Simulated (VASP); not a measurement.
# WS2 (R3m) in VASP: vibrations by finite differences with PBEsol+D3(BJ)

Aim: the vibrations by finite differences of WS2 with PBEsol+D3(BJ).

All numbers are computed with VASP 6.6.1; they aren't measurements. Logs are shortened: lines on timing, memory, paths and dates and some standing lists are left out, and cuts for length are marked.

**1. The structure**

The structure is trigonal, space group R3m (No. 160). The conventional cell has a = 3.158 Å, b = 3.158 Å, c = 18.490 Å, α = 90.00°, β = 90.00°, γ = 120.00°. Around W (site symmetry 3m) lie 6 S at 2.39 to 2.42 Å. S (site symmetry 3m) is surrounded by 3 W at 2.39 Å. Around S (site symmetry 3m) lie 3 W at 2.42 Å.

Measurements of this composition are mostly on another form, of space group No. 194.

**2. Vibrations by finite differences, PBEsol+D3(BJ)**

File INCAR:

```
SYSTEM = WS2
ALGO = Normal
EDIFF = 1E-8
ENCUT = 520
GGA = PS
IBRION = 6
ISIF = 2
ISMEAR = 0
IVDW = 12
KPAR = 4
LASPH = .True.
LCHARG = .False.
LREAL = .False.
LWAVE = .False.
NBANDS = 20
NELM = 60
NFREE = 2
NSW = 1
POTIM = 0.015
PREC = Accurate
SIGMA = 0.02
```

File KPOINTS:

```
k-points
0
Gamma
  12 12 12
  0 0 0
```

File POSCAR:

```
WS2
1.0
    1.5790000000      0.9116360800      6.1633333300
   -1.5790000000      0.9116360800      6.1633333300
    0.0000000000     -1.8232721500      6.1633333300
W S
1 2
Direct
    0.0000000000      0.0000000000      0.0000000000
    0.2497000000      0.2497000000      0.2497000000
    0.4190000000      0.4190000000      0.4190000000
```

Potentials or basis: VASP PAW PBE potentials, release 64 (W_sv, S).

Run with:

```bash
> cat potpaw_PBE.64/W_sv/POTCAR potpaw_PBE.64/S/POTCAR > POTCAR
> mpirun -np 4 vasp_std > vasp.out
```

OUTCAR:

```text
SYSTEM = WS2
   EDIFF = 1E-8
   ENCUT = 520
   GGA = PS
   IBRION = 6
   ISIF = 2
   ISMEAR = 0
   IVDW = 12
   LASPH = .True.
   LREAL = .False.
   NELM = 60
   NFREE = 2
   NSW = 1
   POTIM = 0.015
   PREC = Accurate
 IVDW          = 12

 ion  position               nearest neighbor table
   1  0.000  0.000  0.000-   2 2.39   2 2.39   2 2.39   3 2.42   3 2.42   3 2.42
   2  0.250  0.250  0.250-   1 2.39   1 2.39   1 2.39
   3  0.419  0.419  0.419-   1 2.42   1 2.42   1 2.42

  LATTYP: Found a trigonal (rhomboedric) cell.
 ALAT       =     6.4273633069
 COS(alpha) =     0.8792940833

  Lattice vectors:

 A1 = (   1.5790000000,   0.9116360800,   6.1633333300)
 A2 = (  -1.5790000000,   0.9116360800,   6.1633333300)
 A3 = (   0.0000000000,  -1.8232721500,   6.1633333300)

Analysis of symmetry for initial positions (statically):
=====================================================================
 Subroutine PRICEL returns:
 Original cell was already a primitive cell.

 Routine SETGRP: Setting up the symmetry group for a
 trigonal (rhombohedral) supercell.

 Subroutine GETGRP returns: Found  6 space group operations
 (whereof  6 operations were pure point group operations)
 out of a pool of 12 trial point group operations.

The static configuration has the point symmetry C_3v.

Analysis of symmetry for dynamics (positions and initial velocities):
=====================================================================
 Subroutine PRICEL returns:
 Original cell was already a primitive cell.

 Routine SETGRP: Setting up the symmetry group for a
 trigonal (rhombohedral) supercell.

 Subroutine GETGRP returns: Found  6 space group operations
 (whereof  6 operations were pure point group operations)
 out of a pool of 12 trial point group operations.

The dynamic configuration has the point symmetry C_3v.

 Subroutine INISYM returns: Found  6 space group operations
 (whereof  6 operations are pure point group operations),
 and found     1 'primitive' translations

----------------------------------------------------------------------------------------

                                     Primitive cell

  volume of cell :      53.2317

  direct lattice vectors                    reciprocal lattice vectors
     1.579000000  0.911636080  6.163333330     0.316656111  0.182821491  0.054083288
    -1.579000000  0.911636080  6.163333330    -0.316656111  0.182821491  0.054083288
     0.000000000 -1.823272150  6.163333330     0.000000000 -0.365642982  0.054083288

  length of vectors
     6.427363307  6.427363307  6.427363306     0.369621147  0.369621147  0.369621147

  position of ions in fractional coordinates (direct lattice)
     0.000000000  0.000000000  0.000000000
     0.249700000  0.249700000  0.249700000
     0.419000000  0.419000000  0.419000000

  ion indices of the primitive-cell ions
   primitive index   ion index
                 1           1
                 2           2
                 3           3

----------------------------------------------------------------------------------------

 KPOINTS: k-points

Automatic generation of k-mesh.
 Grid dimensions read from file:
 generate k-points for:   12   12   12

 Generating k-lattice:

  Cartesian coordinates                     Fractional coordinates (reciprocal lattice)
     0.026388009  0.015235124  0.004506941     0.083333333  0.000000000  0.000000000
    -0.026388009  0.015235124  0.004506941     0.000000000  0.083333333  0.000000000
     0.000000000 -0.030470248  0.004506941     0.000000000  0.000000000  0.083333333

  Length of vectors
     0.030801762  0.030801762  0.030801762

  Shift w.r.t. Gamma in fractional coordinates (k-lattice)
     0.000000000  0.000000000  0.000000000

 Subroutine IBZKPT returns following result:
[... 42 lines left out ...]
   ICHARG =      2    charge: 1-file 2-atom 10-const
   ISPIN  =      1    spin polarized calculation?
   LNONCOLLINEAR =      F non collinear calculations
   LSORBIT =      F    spin-orbit coupling
   LASPH  =      T    aspherical Exc in radial PAW
   ENCUT  =  520.0 eV  38.22 Ry    6.18 a.u.  11.95 11.95 11.95*2*pi/ulx,y,z
   NELM   =     60;   NELMIN=  2; NELMDL= -5     # of ELM steps
   EDIFF  = 0.1E-07   stopping-criterion for ELM
   LREAL  =      F    real-space projection
   EDIFFG = 0.1E-06   stopping-criterion for IOM
   NSW    =     73    number of steps for IOM
   IBRION =      6    ionic relax: 0-MD 1-quasi-New 2-CG
   NFREE  =      2    steps in history (QN), initial steepest desc. (CG)
   ISIF   =      2    stress and relaxation
   ISYM   =      2    0-nonsym 1-usesym 2-fastsym
   POTIM  = 0.0150    time-step for ionic-motion
   TEBEG  =    0.0;   TEEND  =   0.0 temperature during run
   PSTRESS=    0.0 pullay stress
   NELECT =      26.0000    total number of electrons
   NUPDOWN=      -1.0000    fix difference up-down
   EMIN   =  10.00;   EMAX   =-10.00  energy-range for DOS
   EFERMI =   0.00;   METHOD = LEGACY
   ISMEAR =     0;   SIGMA  =   0.02  broadening in eV -4-tet -1-fermi 0-gaus
   EFERMI_NEDOS =   21; number of points for ismear=-14 and -15
   IALGO  =     38    algorithm
   IMIX   =      4    mixing-type and parameters
     AMIX     =   0.40;   BMIX     =  1.00
     AMIX_MAG =   1.60;   BMIX_MAG =  1.00
  volume/ion in A,a.u.               =      17.74       119.74
  Fermi-wavevector in a.u.,A,eV,Ry     =   1.289266  2.436359 22.615687  1.662206
  Thomas-Fermi vector in A             =   2.421169
   LORBIT       =      0    0 simple, 1 ext, 2 COOP (PROOUT), +10 PAW based schemes
   GGA     = PS    functional components
   LHFCALC =     F    Hartree Fock is set to
   AEXX    =    0.0000 exact exchange contribution
   IVDW    =    12    specifies the selected vdW correction
   LEPSILON=     F    determine dielectric tensor
   LRPA    =     F    only Hartree local field effects (RPA)
 finite differences with symmetry
 non-spin polarized calculation
 Gauss-broadening in eV      SIGMA  =   0.02
  energy-cutoff  :      520.00
  volume of cell :       53.23
 maximum number of plane-waves:      1450
   NGX = 23   NGY = 23   NGZ = 23

--------------------------------------- Ionic step        1  -------------------------------------------

 number of electron      26.0000001 magnetization

 Free energy of the ion-electron system (eV)
  ---------------------------------------------------
  ext. energy  EPLUGINS =         0.00000000
  ---------------------------------------------------
  free energy    TOTEN  =       -25.26331697 eV

  energy without entropy =      -25.26331697  energy(sigma->0) =      -25.26331697

------------------------ aborting loop because EDIFF is reached ----------------------------------------

 Edisp (eV)   -1.15354

 E8    (eV) :    -0.7476
[... 108 lines left out ...]
  FREE ENERGIE OF THE ION-ELECTRON SYSTEM (eV)
  ---------------------------------------------------
  free  energy   TOTEN  =       -26.4144184627 eV

  energy  without entropy=      -26.4144184627  energy(sigma->0) =      -26.41441846

[... ionic steps 4 to 10 ...]

--------------------------------------- Ionic step       11  -------------------------------------------

 number of electron      26.0000001 magnetization

------------------------ aborting loop because EDIFF is reached ----------------------------------------
[... 77 lines left out ...]
--------------------------------------- Ionic step       13  -------------------------------------------

 number of electron      26.0000001 magnetization

 Free energy of the ion-electron system (eV)
  ---------------------------------------------------
  ext. energy  EPLUGINS =         0.00000000
  ---------------------------------------------------
  free energy    TOTEN  =       -25.26655035 eV

  energy without entropy =      -25.26655035  energy(sigma->0) =      -25.26655035

 E-fermi :   7.5406     XC(G=0): -11.1058

 val. band max:        7.4195137840   @ k =   0.5000   0.5000   0.5000
 cond. band min:       8.4194289411   @ k =  -0.1667   0.1667   0.0000
 fundamental gap:      0.9999151572
 Fermi energy:         7.5405966842

 k-point     1 :       0.0000    0.0000    0.0000
  band No.  band energies     occupation
      1     -67.1855      2.00000
      2     -31.4587      2.00000
      3     -31.2782      2.00000
      4     -31.2782      2.00000
      5      -8.2822      2.00000
      6      -6.2475      2.00000
[... 541 lines left out ...]
     19      15.5807      0.00000
     20      15.7240      0.00000

 [... further k-points ...]

------------------------ aborting loop because EDIFF is reached ----------------------------------------

 Edisp (eV)   -1.15329

 E8    (eV) :    -0.7474
[... 26 lines left out ...]
  FREE ENERGIE OF THE ION-ELECTRON SYSTEM (eV)
  ---------------------------------------------------
  free  energy   TOTEN  =       -26.4198390753 eV

  energy  without entropy=      -26.4198390753  energy(sigma->0) =      -26.41983908

 INTERNAL STRAIN TENSORS FROM DISPLACED ATOMS
 ============================================

 INTERNAL STRAIN TENSOR FOR ION    1 for displacements in x,y,z  (eV/Angst):
          X           Y           Z          XY          YZ          ZX
  --------------------------------------------------------------------------------
  x     0.00000     0.00000    -0.00000    -7.26189     0.00000    -0.95988
  y    -7.26189     7.26189    -0.00000     0.00000    -0.95988     0.00000
  z    -1.41322    -1.41322    -0.78452     0.00000    -0.00000     0.00000

 INTERNAL STRAIN TENSOR FOR ION    3 for displacements in x,y,z  (eV/Angst):
          X           Y           Z          XY          YZ          ZX
  --------------------------------------------------------------------------------
  x     0.00000     0.00000     0.00000     3.26757     0.00000   -14.98384
  y     3.26757    -3.26757    -0.00000     0.00000   -14.98385     0.00000
  z   -10.68257   -10.68257   -30.27490     0.00000    -0.00000     0.00000

 Eigenvectors and eigenvalues of the dynamical matrix
 ----------------------------------------------------

   1 f  =   13.061236 THz    82.066167 2PiTHz  435.675944 cm-1    54.016908 meV
             X         Y         Z           dx          dy          dz
      0.000000  0.000000  0.000000    -0.000000   -0.000000   -0.462042
      0.000000  0.000000  4.616953     0.000000    0.000000    0.848592
      0.000000  0.000000  7.747310     0.000000    0.000000    0.257699
[... 43 lines left out ...]
   9 f/i=    0.000577 THz     0.003624 2PiTHz    0.019241 cm-1     0.002386 meV
             X         Y         Z           dx          dy          dz
      0.000000  0.000000  0.000000     0.000000   -0.000000   -0.861037
      0.000000  0.000000  4.616953     0.000000   -0.000000   -0.359627
      0.000000  0.000000  7.747310     0.000000   -0.000000   -0.359562

 ELASTIC MODULI CONTR FROM IONIC RELAXATION (kBar)
 Direction    XX          YY          ZZ          XY          YZ          ZX
 --------------------------------------------------------------------------------
 XX        -454.7290   -307.5813  -1025.1012     -0.0000    -28.7070      0.0000
 YY        -307.5813   -454.7290  -1025.1013      0.0000     28.7070     -0.0000
 ZZ       -1025.1012  -1025.1013  -2765.3634      0.0000     -0.0000      0.0000
 XY          -0.0000      0.0000      0.0000    -73.5739      0.0000    -28.7070
 YZ         -28.7070     28.7070     -0.0000      0.0000  -1397.3559     -0.0000
 ZX           0.0000     -0.0000      0.0000    -28.7070     -0.0000  -1397.3555
 --------------------------------------------------------------------------------
```

Wall time 34 min (4 MPI ranks of Intel Xeon Platinum 8488C (Sapphire Rapids), shared host); peak memory 1.5 GiB.

What came out:

```
Highest phonon frequency at Γ, LO-TO splitting left out : 436 cm⁻¹
Dispersion energy per atom                              : -0.384 eV
```

Phonon frequencies in cm⁻¹ (negative: imaginary):
```
              q point                    frequencies
(0.000, 0.000, 0.000)  0 0 0 295 295 353 353 413 436
```

 The run has no spin-orbit coupling, so splittings on W are missing.
